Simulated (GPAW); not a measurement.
Runs of GPAW 26.7.0 on LaS. Symmetry: Fm-3m, No. 225, cubic system. The conventional cell has a = 5.854 Å, b = 5.854 Å, c = 5.854 Å, α = 90.00°, β = 90.00°, γ = 90.00°. Around La (site symmetry m-3m) lie 6 S at 2.93 Å. S (site symmetry m-3m) has 6 La at 2.93 Å as nearest neighbours. 

| task | level | potentials or basis | U | cell | smearing | optimizer | fmax | max steps | convergence | target pressure | gap on the mesh (eV) | pressure (GPa) | relaxed volume (Å³/atom) |
| --- | --- | --- | --- | --- | --- | --- | --- | --- | --- | --- | --- | --- | --- |
| relaxation of cell and atoms | LDA+U | the program's PAW data sets (release 1.2.1) made for this functional, pw | La f U = 4 eV | relaxed | fermi-dirac 0.05 eV | BFGS | 0.02 eV/Å | 100 | density=1e-05 forces=0.0001 | - | none | 0.1 | 24.15 |
| single point | PBE | GPAW PAW data sets (gpaw-data 1.2.1), pw | - | as given | gaussian 0.03 eV | - | - | - | - | - | none | 1.4 | - |
| single point | PBE | GPAW PAW data sets (gpaw-data 1.2.1), pw | - | as given | gaussian 0.026 eV | - | - | - | - | - | none | 1.4 | - |
| single point | LDA+U | the program's PAW data sets (release 1.2.1) made for this functional, pw | La f U = 6 eV | as given | improved-tetrahedron-method | - | - | - | - | - | none | (a) | - |
| relaxation of cell and atoms | PBE+D4 | GPAW PAW data sets (gpaw-data 1.2.1), pw | - | relaxed | fermi-dirac 0.05 eV | BFGS | 0.05 eV/Å | 40 | density=1e-05 forces=0.0001 | - | none | 0.0 | 24.73 |
| single point | PBE | GPAW PAW data sets (gpaw-data 1.2.1), pw | - | as given | gaussian 0.027 eV | - | - | - | - | - | none | 1.4 | - |
| relaxation of cell and atoms | PBE+D3(BJ) | GPAW PAW data sets (gpaw-data 1.2.1), pw | - | relaxed to -1 GPa | fermi-dirac 0.05 eV | FIRE | 0.05 eV/Å | 60 | density=1e-05 forces=0.0001 | -1 GPa | none | -1.3 | - |
| single point | PBE | GPAW PAW data sets (gpaw-data 1.2.1), pw | - | as given | gaussian 0.028 eV | - | - | - | - | - | none | 1.4 | - |

Alike in all rows: no spin polarisation; k mesh 8 × 8 × 8; cutoff (eV) 800.

**Question.** Fill in the values left out.

**Answer.** (a) -3.0.

Caveats: one-centre terms of the f shell are cut off; the real-space grid changes only in steps as the cell moves (some runs); U without spin polarisation on a metal has little footing (some runs); pairwise dispersion overbinds metals, which lowers pressure and volume (some runs).

A k mesh can miss the band edges, and the runs leave out spin-orbit coupling on La.

A gap of «none» marks a metal or a gap under the smearing width.

Wall times with 2 atoms in the input: LDA+U single point, 31 s; PBE single point (4 runs), 32 to 33 s each; PBE+D3(BJ) cell relaxation, 58 s; LDA+U cell relaxation, 89 s; PBE+D4 cell relaxation, 2.7 min. They ran on one thread of Arm Neoverse V1. The times give a sense of scale, and aren't a controlled comparison. The hosts were shared with other jobs, which can slow a run.
